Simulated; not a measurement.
**TaSe2 (P6_3/mmc): from the listed cell to zero pressure**

Aim: the volume at which the pressure of TaSe2 (P6_3/mmc) vanishes.

Method: DFT PBE, scalar-relativistic, plane waves, PAW.

The runs add the D3(BJ) dispersion term to the functional named.

### 1 Starting point

The structure is hexagonal, space group P6_3/mmc (No. 194). The conventional cell has a = 3.477 Å, b = 3.477 Å, c = 13.418 Å, α = 90.00°, β = 90.00°, γ = 120.00°. Ta (site symmetry -6m2) has 6 Se at 2.61 Å as nearest neighbours. Se (site symmetry 3m) has 3 Ta at 2.61 Å as nearest neighbours.

Structure file:

```cif
data_structure
_symmetry_space_group_name_H-M 'P 1'
_symmetry_Int_Tables_number 1
_cell_length_a 3.4766
_cell_length_b 3.4766
_cell_length_c 13.4184
_cell_angle_alpha 90.000
_cell_angle_beta 90.000
_cell_angle_gamma 120.000
_cell_volume 140.46
loop_
_atom_site_label
_atom_site_type_symbol
_atom_site_fract_x
_atom_site_fract_y
_atom_site_fract_z
_atom_site_occupancy
Ta1 Ta 0.00000 0.00000 0.25000 1
Ta2 Ta 0.00000 0.00000 0.75000 1
Se1 Se 0.33333 0.66667 0.37409 1
Se2 Se 0.66667 0.33333 0.87409 1
Se3 Se 0.66667 0.33333 0.62591 1
Se4 Se 0.33333 0.66667 0.12591 1
```

The moments start at Ta 1.00 μB.

### 2 First run, at the start cell

The input, input.yaml:

```yaml
crystal:
  lattice:
    - [3.4766256911, 0.0, 0.0]
    - [-1.7383128456, 3.0108461679, 0.0]
    - [0.0, 0.0, 13.41839114]
  atoms:
    - { symbol: Ta, position: [0.0, 0.0, 0.25], spin: 1.0 }
    - { symbol: Ta, position: [0.0, 0.0, 0.75], spin: 1.0 }
    - { symbol: Se, position: [0.33333333, 0.66666667, 0.37408901] }
    - { symbol: Se, position: [0.66666667, 0.33333333, 0.87408901] }
    - { symbol: Se, position: [0.66666667, 0.33333333, 0.62591099] }
    - { symbol: Se, position: [0.33333333, 0.66666667, 0.12591099] }
basis:
  ecutwfc: 420
  ecutrho_ratio: 4
kpoints:
  mp_grid: { grid: [10, 10, 2] }
hamiltonian:
  xc: pbe
  dispersion: d3bj
scf:
  occupations: { method: gaussian, width: 0.05 }
output:
  forces: true
  stress: true
  eigenvalues: true
  populations: true
magnetization:
  spin_polarized: true
relax:
  f_tol: 0.01
  max_steps: 60
  cell: { stress_tol: 0.04 }
```

On the command line:

```bash
$ dft run input.yaml --threads 4 --pin off --max-ram 10240MiB --backend cpu --events-out ev --progress --plain --runs-dir out
```

Log:

```text
Warning: RAYON_NUM_THREADS=4 ignored (pool sized by the plan → 4); use --threads N
Engine: dft, x86_64-unknown-linux-gnu
Pseudopotentials: kind: paw
Pseudopotential: Ta, paw, valence charge 13, recommended cutoff 420 eV (normal), Ta.paw
Pseudopotential: Se, paw, valence charge 16, recommended cutoff 420 eV (normal), Se.paw
Functional definition: PBE
  parameter kappa = 0.804
  parameter beta = 0.06672455060314922
  exchange = pbe_x(kappa = kappa, mu = beta*pi^2/3)
  correlation = pbe_c(beta = beta)
Crystal: 6 atoms, lattice volume = 140.458 Å³
Basis set: ecut = 420 eV, 2763 PW (Γ), exchange–correlation on 48×48×180 points (8 copies of the dense FFT grid, shifted against one another)
Bands: 56, of which v1, the nominal top of the filled ones, is band 45 counted from 1 (44 counted from 0)
Symmetry: 24 space group operations
Space group: P63/mmc (ITA 194), of the structure as read, at distance tolerance 5.2e-5 Å
Magnetic group: BNS 194.263 (UNI 1493), of the structure as read, at distance tolerance 5.2e-5 Å
k-points: 28 of 200
Non-local potential: Ta, projectors of the file, l = 0: 3, l = 1: 2, l = 2: 2, l = 3: 1
Non-local potential: Se, projectors of the file, l = 0: 2, l = 1: 2, l = 2: 3, l = 3: 1
PAW form: soft (Blöchl's): semilocal exchange-correlation on the pseudo side does not see the compensation charge
PAW one-centre angular grid: Ta, 590 points (default); XC on 64 Gauss nodes
PAW one-centre angular grid: Se, 590 points (default); XC on 64 Gauss nodes
Initial density: superposition of atomic densities (chi_scale 0.1, normalization cell, long waves kept (reshape's long-wave potential 0.11 eV rms))
Starting moments: Σ|m| = 2 μB on 2 of 6 sites
Initial wavefunctions: pseudopotential atomic-orbital guess
Functional: x = pbe(κ = 0.804, μ = 0.2195149727645171), c = pbe(β = 0.06672455060314922)
SCF iter   1: F=—  HF=-41750.147936 eV  |F-HF|=—  |Δ(HF+E_count)|=         —  Δρ=2.78e-2 (↑2.28e-2 ↓2.78e-2)  dr2=1.29e1  dr2_m=5.07e-2  M=1.125 μB ∫|m|=1.319 μB  β_m=0.30  ethr=3.10e-3  ⟨swp⟩=6.6  Hψ=12707  notcnv=0  defer=4
Mixer restart at iter 1: flushing history
preconditioner: auto → Kerker (q_TF=auto, 2.533 Å⁻¹)  [metal: Δε(μ)=0.007 eV  Ē_g=8.708 eV  σ=0.050 eV  W_gap=0.08  n_scr=52 (ndim 8)  ℏωp=18.3 eV  f_vac=0.059  D(μ)=5.47/eV (n_scr^D=52)]
spin=Collinear: Kerker preconditioning applied to the charge; magnetization (m = ρ↑ − ρ↓) channel mixes plain (no charge-response kernel on spin).
SCF iter   2: F=—  HF=-41749.750016 eV  |F-HF|=—  |Δ(HF+E_count)|=   3.98e-1  Δρ=2.17e-2 (↑1.77e-2 ↓2.17e-2)  dr2=8.62e0  dr2_m=3.38e-2  M=1.030 μB ∫|m|=1.243 μB  β_m=0.65  ethr=3.10e-3  ⟨swp⟩=2.0  Hψ=4022  notcnv=0  defer=221
SCF iter   3: F=—  HF=-41748.085810 eV  |F-HF|=—  |Δ(HF+E_count)|=    1.66e0  Δρ=5.46e-3 (↑5.46e-3 ↓4.39e-3)  dr2=4.65e-1  dr2_m=2.02e-3  M=0.827 μB ∫|m|=0.911 μB  β_m=0.69  ethr=3.10e-3  ⟨swp⟩=2.9  Hψ=4606  notcnv=0  defer=221
SCF iter   4: F=—  HF=-41748.191062 eV  |F-HF|=—  |Δ(HF+E_count)|=   1.05e-1  Δρ=3.98e-3 (↑3.98e-3 ↓3.26e-3)  dr2=1.77e-1  dr2_m=5.19e-4  M=0.789 μB ∫|m|=0.842 μB  β_m=0.83  ethr=5.17e-4  ⟨swp⟩=3.3  Hψ=6406  notcnv=0  defer=212
SCF iter   5: F=—  HF=-41748.175157 eV  |F-HF|=—  |Δ(HF+E_count)|=         —  Δρ=2.08e-3 (↑1.48e-3 ↓2.08e-3)  dr2=5.08e-2  dr2_m=1.11e-3  M=0.683 μB ∫|m|=0.707 μB  β_m=0.83  ethr=1.97e-4  ⟨swp⟩=3.0  Hψ=4871  notcnv=0  defer=212
SCF iter   6: F=—  HF=-41748.195717 eV  |F-HF|=—  |Δ(HF+E_count)|=   2.06e-2  Δρ=1.12e-3 (↑8.83e-4 ↓1.12e-3)  dr2=1.45e-2  dr2_m=2.50e-4  M=0.618 μB ∫|m|=0.639 μB  β_m=0.91  ethr=5.65e-5  ⟨swp⟩=2.0  Hψ=4043  notcnv=0  defer=212
SCF iter   7: F=—  HF=-41748.201065 eV  |F-HF|=—  |Δ(HF+E_count)|=   5.35e-3  Δρ=4.70e-4 (↑4.70e-4 ↓4.23e-4)  dr2=1.01e-3  dr2_m=1.17e-4  M=0.508 μB ∫|m|=0.525 μB  β_m=0.96  ethr=1.62e-5  ⟨swp⟩=2.0  Hψ=4298  notcnv=0  defer=212
SCF iter   8: F=—  HF=-41748.202485 eV  |F-HF|=—  |Δ(HF+E_count)|=   1.42e-3  Δρ=3.41e-4 (↑3.41e-4 ↓2.28e-4)  dr2=2.27e-4  dr2_m=9.00e-5  M=0.465 μB ∫|m|=0.480 μB  β_m=0.98  ethr=1.12e-6  ⟨swp⟩=2.0  Hψ=4221  notcnv=0  defer=212
SCF iter   9: F=—  HF=-41748.202790 eV  |F-HF|=—  |Δ(HF+E_count)|=   3.05e-4  Δρ=1.75e-4 (↑1.75e-4 ↓1.39e-4)  dr2=3.34e-5  dr2_m=3.07e-5  M=0.413 μB ∫|m|=0.426 μB  β_m=0.99  ethr=2.52e-7  ⟨swp⟩=2.0  Hψ=4441  notcnv=0  defer=212
SCF iter  10: F=—  HF=-41748.202908 eV  |F-HF|=—  |Δ(HF+E_count)|=   1.18e-4  Δρ=6.53e-5 (↑4.09e-5 ↓6.53e-5)  dr2=1.35e-5  dr2_m=2.25e-6  M=0.358 μB ∫|m|=0.368 μB  β_m=0.99  ethr=3.71e-8  ⟨swp⟩=3.0  Hψ=6252  notcnv=0  defer=212
SCF iter  11: F=—  HF=-41748.202930 eV  |F-HF|=—  |Δ(HF+E_count)|=   2.17e-5  Δρ=2.78e-5 (↑2.78e-5 ↓2.27e-5)  dr2=2.00e-6  dr2_m=5.78e-7  M=0.343 μB ∫|m|=0.353 μB  β_m=1.00  ethr=1.50e-8  ⟨swp⟩=2.0  Hψ=5047  notcnv=0  defer=212
SCF iter  12: F=—  HF=-41748.202935 eV  |F-HF|=—  |Δ(HF+E_count)|=   5.32e-6  Δρ=1.39e-5 (↑7.84e-6 ↓1.39e-5)  dr2=7.75e-7  dr2_m=9.08e-8  M=0.335 μB ∫|m|=0.344 μB  β_m=1.00  ethr=2.22e-9  ⟨swp⟩=3.1  Hψ=6113  notcnv=0  defer=212
SCF iter  13: F=—  HF=-41748.202936 eV  |F-HF|=—  |Δ(HF+E_count)|=   7.88e-7  Δρ=3.62e-6 (↑2.61e-6 ↓3.62e-6)  dr2=7.91e-8  dr2_m=3.69e-9  M=0.331 μB ∫|m|=0.340 μB  β_m=1.00  ethr=8.61e-10  ⟨swp⟩=2.5  Hψ=6222  notcnv=0  defer=212
SCF iter  14: F=—  HF=-41748.202936 eV  |F-HF|=—  |Δ(HF+E_count)|=   7.86e-8  Δρ=9.95e-7 (↑9.07e-7 ↓9.95e-7)  dr2=1.09e-8  dr2_m=1.77e-11  M=0.329 μB ∫|m|=0.338 μB  β_m=0.98  ethr=8.79e-11  ⟨swp⟩=3.0  Hψ=6808  notcnv=0  defer=212
SCF iter  15: F=-41748.202936 eV  HF=-41748.202936 eV  |F-HF|=2.69e-10  |Δ(HF+E_count)|=   5.19e-9  Δρ=4.74e-7 (↑4.74e-7 ↓4.49e-7)  dr2=2.44e-9  dr2_m=3.03e-12  M=0.329 μB ∫|m|=0.338 μB  ethr=1.21e-11  ⟨swp⟩=8.3  Hψ=11678  notcnv=0
SCF 1 converged in 15 iterations: F = -41748.202936 eV  dr2 = 2.44e-9
relax step   1: F+E_penalty+E_count = -41748.20293586 eV  Δ(F+E_penalty+E_count) = +0.000e0 eV  max|allowed force component| = 1.254e-1 eV/Å  Δτ_max = 0.0000 Å  P = -2.381 GPa  Ω = 140.458 Å³  (15 SCF iters, dr2 threshold 1.00e-7 eV, accepted)
[... from here on, the SCF cycles and remarks between the steps are left out ...]
relax step   2: F+E_penalty+E_count = -41748.13106461 eV  Δ(F+E_penalty+E_count) = +7.187e-2 eV  max|allowed force component| = 4.800e-1 eV/Å  Δτ_max = 0.1677 Å  P = +1.955 GPa  Ω = 122.111 Å³  energy of the carried Pulay correction = +2.982e-3 eV  (12 SCF iters, dr2 threshold 6.00e-7 eV, rejected (line search))
relax step   3: F+E_penalty+E_count = -41748.29486419 eV  Δ(F+E_penalty+E_count) = -9.193e-2 eV  max|allowed force component| = 3.531e-2 eV/Å  Δτ_max = 0.0584 Å  P = -1.107 GPa  Ω = 133.807 Å³  energy of the carried Pulay correction = +1.035e-3 eV  (16 SCF iters, accepted)
relax step   4: F+E_penalty+E_count = -41748.33362922 eV  Δ(F+E_penalty+E_count) = -3.877e-2 eV  max|allowed force component| = 5.325e-2 eV/Å  Δτ_max = 0.0439 Å  P = -0.284 GPa  Ω = 129.583 Å³  energy of the carried Pulay correction = +1.719e-3 eV  (13 SCF iters, dr2 threshold 6.00e-7 eV, accepted)
relax step   5: F+E_penalty+E_count = -41748.35423858 eV  Δ(F+E_penalty+E_count) = -2.061e-2 eV  max|allowed force component| = 4.849e-2 eV/Å  Δτ_max = 0.0691 Å  P = +0.112 GPa  Ω = 124.455 Å³  energy of the carried Pulay correction = +2.578e-3 eV  (12 SCF iters, dr2 threshold 6.00e-7 eV, accepted)
relax step   6: F+E_penalty+E_count = -41748.35491048 eV  Δ(F+E_penalty+E_count) = -6.719e-4 eV  max|allowed force component| = 5.765e-3 eV/Å  Δτ_max = 0.0084 Å  P = +0.028 GPa  Ω = 125.091 Å³  energy of the carried Pulay correction = +2.470e-3 eV  (10 SCF iters, dr2 threshold 2.06e-7 eV, accepted)
relax step   7: F+E_penalty+E_count = -41748.35503585 eV  Δ(F+E_penalty+E_count) = -1.254e-4 eV  max|allowed force component| = 3.102e-3 eV/Å  Δτ_max = 0.0020 Å  P = +0.010 GPa  Ω = 124.999 Å³  energy of the carried Pulay correction = +2.486e-3 eV  (5 SCF iters, dr2 threshold 3.78e-8 eV, accepted)
relax step   8: F+E_penalty+E_count = -41748.35503621 eV  Δ(F+E_penalty+E_count) = -3.610e-7 eV  max|allowed force component| = 1.022e-3 eV/Å  Δτ_max = 0.0005 Å  P = -0.008 GPa  Ω = 125.045 Å³  energy of the carried Pulay correction = +2.478e-3 eV  (7 SCF iters, dr2 threshold 6.58e-9 eV, accepted)
relax step   9: F+E_penalty+E_count = -41748.35339983 eV  Δ(F+E_penalty+E_count) = +1.636e-3 eV  max|allowed force component| = 8.184e-4 eV/Å  Δτ_max = 0.0000 Å  P = -0.019 GPa  Ω = 125.045 Å³  stress off target by 2.59e-2 GPa  SCF on the basis re-selected at this cell (its energy is not comparable with the rows above)  (8 SCF iters)
basis re-selected at this cell: Δ(F+E_penalty+E_count) = +1.636e-3 eV, ΔP = -0.011 GPa vs the last step (what re-selecting the basis moved, of the pressure what is left beyond the Pulay correction that the steps carried, after the strain that the cell walked since its last selection, with what the two solves' SCF thresholds leave and, on support functions, any second-order correction that the steps lacked; it is no measure of the basis error at this ecutwfc). This SCF's stress stands 2.59e-2 GPa from its target on what of the cell is left free (relax.cell.stress_tol is 4.00e-2 GPa) and its largest allowed force component is 8.18e-4 eV/Å (relax.f_tol is 1.00e-2 eV/Å): within both
SCF converged after 8 iterations
Magnetization: -0.0000 μB (45.0000 up, 45.0000 down)
Absolute magnetization: 0.0000 μB (∫|ρ↑−ρ↓|, with the PAW one-centre terms)
Spin contamination: 0.0000 ħ² per cell (⟨S²⟩ above its minimum at these occupations)
Per-site moments (μB) at R_I (Å): [(-5.079906312598747e-6, 1.0698450752023934), (-5.079906312408247e-6, 1.0698450752023931), (-4.829236677671834e-7, 1.0698450752023934), (-4.8292366784858e-7, 1.0698450752023931), (-4.829236678559928e-7, 1.0698450752023934), (-4.829236677920561e-7, 1.0698450752023934)]
Free energy (F): -41748.353400 eV
Harris-Foulkes:  -41748.353400 eV  (|F-HF|=2.91e-11)
Internal energy: -41748.346423 eV  (E = F + TS)
E sigma→0 (E₀):  -41748.349911 eV
Entropy (-TS):   -0.006977 eV (-1.163 meV/atom)
Fermi energy:    12.093054 eV
--- Per-component energies (eV) ---
  E_band       = -1666.053723
  E_kinetic    = 1210.166706
  E_local      = -10539.009383  (includes V_loc(G=0)·N_el)
  E_nonlocal   = -2354.128883
  E_hartree    = 5085.819999
  E_xc         = -856.512658
  E_vxc        = -804.591125  (∫ρ·V_xc dr)
  E_paw        = -24438.320078  (= ΣΔE_a)
  E_vpaw       = 649.870915  (= ΣTr[D̂ρ^β])
  E_aug_tail   = -0.001994  (compensation charges beyond the density's cutoff)
  E_ewald      = -9853.554327
  E_disp       = -2.805805  (pairwise vdW)
  E_smearing   = -0.006977  (= −TS)
  E_closure    = 0.000000  (closes the sum)
  Σ components = -41748.353400   (vs F -41748.353400, Δ=0.00e0)
--- Forces (eV/Å), atoms counted from 1 ---
  atom   1  Ta     0.00000000     0.00000000    -0.00000000
  atom   2  Ta    -0.00000000    -0.00000000     0.00000000
  atom   3  Se     0.00000000     0.00000000    -0.00081840
  atom   4  Se    -0.00000000    -0.00000000    -0.00081840
  atom   5  Se    -0.00000000    -0.00000000     0.00081840
  atom   6  Se     0.00000000     0.00000000     0.00081840
  max |Σ_I F_I| component: 4.63e-18 eV/Å
--- Stress (GPa, compression-positive) ---
       -0.015677      -0.000000       0.000000
       -0.000000      -0.015677       0.000000
        0.000000       0.000000      -0.025934
  P = ⅓ Tr σ = -0.0191 GPa (-0.191 kbar)
--- Band table (eV; the first three rows and the last of 56) ---
  k-point 0 ↑: bands = ["-55.9067", "-55.9067", "-35.1958", "-35.1958", "-35.1953", "-35.1953", "-35.1952", "-35.1952", "-35.1948", "-35.1948", "-35.1856", "-35.1856", "-35.1853", "-35.1853", "-35.1850", "-35.1850", "-35.1846", "-35.1846", "-35.1818", "-35.1815", "-35.1798", "-35.1794", "-22.4205", "-22.4203", "-22.3423", "-22.3423", "-22.3423", "-22.3423", "-2.4038", "-1.9258", "-1.3609", "-0.6070", "5.6307", "7.2804", "9.0455", "10.0946", "10.0946", "10.1746", "10.1746", "11.1582", "11.1582", "11.2362", "11.2362", "12.2694", "12.3001", "13.4658", "15.1008", "15.1008", "15.2329", "15.2329", "15.4687", "15.4687", "15.4808", "15.4808", "16.4326", "17.1470"]
[... 3 lines left out ...]
--- Relaxed structure (8 steps of the walk, 7 accepted, 1 SCFs on fresh bases) ---
  F+E_penalty+E_count = -41748.35339983 eV   max|allowed force component| = 8.184e-4 eV/Å   (the final SCF, on the basis selected at the relaxed cell)
  cell:  # Å, volume = 125.0451 Å³
    - [3.425219374678769, 2.8440725418224627e-11, 6.27848712926224e-18]
    - [-1.7126096873640149, 2.966326991992243, -3.1392435646762652e-18]
    - [2.4232460884171744e-17, 1.0605976708771077e-32, 12.307199434991944]
  atoms:
    - { symbol: Ta, position: [-4.237045877651919e-33, -3.7260428797425326e-33, 0.25] }
    - { symbol: Ta, position: [2.311115933264683e-33, 3.3529055384403335e-33, 0.7500000000000001] }
    - { symbol: Se, position: [0.3333333333333333, 0.6666666666666667, 0.38634731859372023] }
    - { symbol: Se, position: [0.6666666666666666, 0.33333333333333337, 0.8863473185937202] }
    - { symbol: Se, position: [0.6666666666666666, 0.33333333333333337, 0.6136526814062799] }
    - { symbol: Se, position: [0.3333333333333333, 0.6666666666666667, 0.11365268140627978] }
--- Löwdin populations: 6 sites ---
  site symbol       q [e]    m [muB]
     0     Ta     12.5276    -0.0000
     1     Ta     12.5276    -0.0000
     2     Se     16.1446    -0.0000
     3     Se     16.1446    -0.0000
     4     Se     16.1446    -0.0000
     5     Se     16.1446    -0.0000
  spilling = 0.004069 (of n_electrons = 90.000000)
```

Wall time 2.9 min (4 threads of AMD EPYC (Zen 3), shared host); peak memory 0.78 GiB.

Relaxation path:

| step | energy from step 1 (meV/atom) | largest force component (eV/Å) | pressure (GPa) | volume (Å³/atom) |
| --- | --- | --- | --- | --- |
| 1 | 0.0 | 0.125 | -2.38 | 23.410 |
| 2 | 12.0 | 0.480 | 1.95 | 20.352 |
| 3 | -15.3 | 0.035 | -1.11 | 22.301 |
| 4 | -21.8 | 0.053 | -0.28 | 21.597 |
| 5 | -25.2 | 0.048 | 0.11 | 20.742 |
| 6 | -25.3 | 0.006 | 0.03 | 20.849 |
| 7 | -25.3 | 0.003 | 0.01 | 20.833 |
| 8 | -25.4 | 0.001 | -0.01 | 20.841 |
| 9 | -25.1 | 0.001 | -0.02 | 20.841 |

Step 1 is the start. Step 2 was tried and not accepted. Step 9 repeats the geometry before it on a plane-wave basis chosen anew for the final cell, which shifts the energy by +0.3 meV/atom.

Result: volume 20.841 Å³/atom, pressure -0.02 GPa, metallic, no moment left.

(Part 1 of 2 ends here.)
